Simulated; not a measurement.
# Y2C under changes of volume

One of the cells (22.713 Å³/atom); the others are scaled copies at fixed shape and fractional positions:

```
CELL_PARAMETERS angstrom
1.81242 1.04640 5.98800
-1.81242 1.04640 5.98800
0.00000 -2.09280 5.98800
ATOMIC_POSITIONS crystal
Y 0.74207 0.74207 0.74207
Y 0.25793 0.25793 0.25793
C 0.00000 0.00000 0.00000
```

- Program: an electronic-structure code
- Functional: PBE
- Potentials or basis: built-in PAW
- Cutoff: 420 eV (not typed: the program's choice for these potentials)
- k mesh: 9 × 9 × 9
- Occupations: fermi-dirac, width 0.05 eV
- Spin: no spin polarisation

```csv
volume (Å³/atom),energy over the lowest point (meV/atom),pressure (GPa),largest force (eV/Å)
21.350,?,?,?
21.804,8.82,3.4,0.050
22.258,1.93,1.5,0.207
22.713,0.00,-0.2,0.352
23.167,2.64,-1.7,0.487
23.621,9.46,-3.1,0.613
24.075,20.13,-4.4,0.730
```

Task: What does the run at 21.350 Å³/atom give?

Result: Energy over the lowest point 21.13 meV/atom; pressure 5.4 GPa; largest force 0.120 eV/Å.

Worked out: A Birch-Murnaghan fit of order 3 (a polynomial in V^(-2/3)) to the other rows has its minimum at 22.67 Å³/atom with B0 = V·E''(V) = 81 GPa and B' = 3.2 at fixed shape and positions, which overstates the stiffness. It gives 21.11 meV/atom at 21.350 Å³/atom, against the run's 21.13, and -dE/dV = 5.3 GPa, against 5.4.

Energies are extrapolated to zero smearing.

Run times: 7 timed runs behind this (PBE single point; inputs of 3 atoms) took 2.1 to 3 s of wall time each (median 2.3 s), on 2 threads of AMD EPYC 7R43 (Zen 3). Launch command: `dft run input.yaml --threads 2 --pin off --max-ram 5120MiB --backend cpu --events-out ev --progress --plain --runs-dir out`. The hosts were shared with other jobs. The program was a development build.
